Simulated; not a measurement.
**Computed properties of InO₂H (Pmn2_1)**

All numbers come from a PAW code. No magnetic order and no zero-point or thermal motion.

An 8-atom cell of InO₂H started from a crystallographic database with hydrogen sites as listed, relaxed with r2SCAN. It is orthorhombic, Pmn2_1 (No. 31); conventional cell a = 3.294 Å, b = 4.604 Å, c = 5.294 Å, 10.04 Å³ an atom. In has 6 O at 2.13–2.26 Å; H has 2 O at 1.02–1.56 Å; O has 1 H at 1.02 Å and 3 In at 2.24–2.26 Å; O has 1 H at 1.56 Å and 3 In at 2.13 Å.

```yaml
crystal:
  lattice:
    - [3.29374, 0.00000, 0.00000]
    - [0.00000, 4.60394, 0.00000]
    - [0.00000, 0.00000, 5.29427]
  atoms:
    - { symbol: In, position: [0.00000, 0.72612, 0.00092] }
    - { symbol: In, position: [0.50000, 0.27388, 0.50092] }
    - { symbol: H, position: [0.00000, 0.80650, 0.47827] }
    - { symbol: H, position: [0.50000, 0.19350, 0.97827] }
    - { symbol: O, position: [0.00000, 0.98412, 0.36323] }
    - { symbol: O, position: [0.50000, 0.01588, 0.86323] }
    - { symbol: O, position: [0.00000, 0.52167, 0.63957] }
    - { symbol: O, position: [0.50000, 0.47833, 0.13957] }
```

Relaxed lattice by functional, symmetry kept:
```
functional  k mesh  a (Å)  b (Å)  c (Å)  volume (Å³/atom)
       PBE   8×6×4  3.336  4.651  5.373             10.42
    r2SCAN   8×6×4  3.294  4.604  5.294             10.04
```

Gaps on the r2SCAN cell, each the least over its mesh and the special points:
```csv
level,k mesh,gap (eV),kind,edges,least direct gap (eV)
PBE,8×6×6,1.99,direct,Γ,1.99
PBE+SOC,8×6×6,1.99,direct,Γ,1.99
r2SCAN,8×6×6,2.54,direct,Γ,2.54
HSE06,4×4×4,3.53,direct,Γ,3.53
PBE0,4×4×4,4.24,direct,Γ,4.24
```
PBE: smearing of 0.02 eV; the others have fixed occupations.
Wave cutoffs: 420 eV, 500 eV (r2SCAN).

HSE06 gives a direct gap of 3.53 eV at Γ. Spin-orbit coupling changes the PBE gap by 0.00 eV, to 1.99 eV.

r2SCAN covers 36 % of the step from PBE to HSE06. Spin-orbit coupling moves the least or the direct gap by up to 0.01 eV, so it can be left out where a tenth of an eV counts. Among these functionals the gap stays direct.

r2SCAN (ground state on 6×4×4): The clamped-ion dielectric constant comes out as 3.88, 3.81 and 3.86 along x, y and z. Born charges, averaged over directions: In +3.33, H +0.77, O -2.15 to -1.95 e.

Only the levels marked +SOC include spin-orbit coupling.

The meshes of the hybrids are coarse, so their gaps aren't converged to the digits shown.

Cost: 8 timed runs behind this (inputs of 8 atoms) needed 12 s to 3 min of wall time each (median 87 s), on 2 threads of AMD EPYC 7R13 (Zen 3), plus one NVIDIA H100 GPU for 3 of the runs. Of these: PBE band structure, 12 s on 2 threads; r2SCAN single point, 19 s on 2 threads; PBE relaxation, 65 s on 2 threads; r2SCAN relaxation, 72 s on 2 threads; PBE0 single point, 2.8 min on one NVIDIA H100 GPU, with 2 threads; HSE06 single point, 3 min on one NVIDIA H100 GPU, with 2 threads. Each time covers all that its run computed. The hosts were shared with other jobs. The program was a development build.
